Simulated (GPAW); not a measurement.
Crystal: Ir.

```
Ir
1.0
     0.00000    1.91560    1.91560
     1.91560    0.00000    1.91560
     1.91560    1.91560    0.00000
Ir
1
Direct
  0.00000 0.00000 0.00000
```

| Quantity | Value |
| --- | --- |
| Program | GPAW 26.7.0 |
| Task | relaxation of cell and atoms |
| Functional | PBEsol |
| Dispersion | D3 |
| Potentials or basis | PAW data sets generated in the run's folder for this functional |
| Cutoff | 600 eV |
| Basis | pw |
| k mesh | 12 × 12 × 12 |
| Occupations | fermi-dirac, width 0.05 eV |
| Spin | no spin polarisation |

At the start: pressure -10.2 GPa; volume 14.06 Å³/atom.

Where does the relaxation end?

Over 3 steps the energy falls by 11.7 meV/atom and the volume is 13.70 Å³/atom (-2.6 %); space group Fm-3m (No. 225, to 0.05 Å).

Step by step:
```tsv
step	energy change (eV)	largest force (eV/Å)	pressure (GPa)	volume (Å³)
1	0.0000	0.0000	-10.18	14.06
2	-0.0092	0.0000	4.96	13.53
3	-0.0117	0.0000	-0.19	13.70
```

Final structure:
```yaml
crystal:
  lattice:
    - [0.00000, 1.89902, 1.89902]
    - [1.89902, 0.00000, 1.89902]
    - [1.89902, 1.89902, 0.00000]
  atoms:
    - { symbol: Ir, position: [0.00000, 0.00000, 0.00000] }
```

Caveat: the real-space grid changes only in steps as the cell moves; pairwise dispersion overbinds metals, which lowers pressure and volume.

The PBEsol+D3 cell relaxation behind this took 17 s on one thread of AMD EPYC 9R45 (Zen 5). The host was shared with other jobs, which can slow a run.
